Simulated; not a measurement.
Nuclear-site quantities of SnSb as the cell is scaled

```xyz
2
Lattice="0.0000 3.0650 3.0650 3.0650 0.0000 3.0650 3.0650 3.0650 0.0000" Properties=species:S:1:pos:R:3 pbc="T T T"
Sn    0.0000    0.0000    0.0000
Sb    3.0650    3.0650    3.0650
```

Atoms are numbered in the order listed.

The cell is COD entry 9008724, as deposited and not checked against the literature; nothing was relaxed.

Spin–orbit coupling is left out, though it moves levels of the heavy atoms by tenths of an eV or more.

All numbers below come from an electronic-structure code, DFT, LDA, all-electron PAW with datasets made for the crystal, scalar-relativistic.

Numerical set-up: a Γ-centred 9×9×9 k mesh, Fermi–Dirac smearing of 0.03 eV, cutoff 240 eV (chosen by the program for this cell), no spin polarisation.

The contact density is the mean electron density over the nuclear volume; its changes set Mössbauer isomer shifts. Changes below are taken from the unscaled cell, where it is 1.23137e+06 e/Å³ at Sn1, 1.34462e+06 e/Å³ at Sb2.

```
V/V(cell)  P (GPa)  Δρ(0) Sn1 (e/Å³)  Δρ(0) Sb2 (e/Å³)
   0.9400      1.1             -5.47                 ?
   0.9600     -0.2                 ?             -3.15
   0.9800     -1.4             -1.64             -1.17
   0.9900     -1.9             -0.78             -0.53
   1.0000     -2.5              0.00              0.00
   1.0100     -2.9              0.74              0.47
   1.0200     -3.4              1.50              0.96
   1.0400     -4.2                 ?              1.69
   1.0600     -5.0              4.47              2.72
```

(1) What belongs in the row "0.9600", column "Δρ(0) Sn1 (e/Å³)"?

(2) Fill in "Δρ(0) Sn1 (e/Å³)" for the row "1.0400".

(3) What belongs in the row "0.9400", column "Δρ(0) Sb2 (e/Å³)"?

The datasets are made afresh for each cell, so very small changes are uncertain. Scalar relativity leaves out the p1/2 density at heavy nuclei.

Answers

(1) -3.93.

(2) 2.83.

(3) -4.51.

Run times: 9 timed runs behind this (inputs of 2 atoms) needed 5.8 to 9.2 s of wall time each (median 6 s), on one thread of Arm Neoverse V2 or Intel Xeon Platinum 8488C (Sapphire Rapids). Launch command: `dft run input.yaml --threads 1 --pin off --max-ram 3072MiB --backend cpu --events-out ev --progress --plain --runs-dir out`. The hosts were shared with other jobs. The program was a development build.
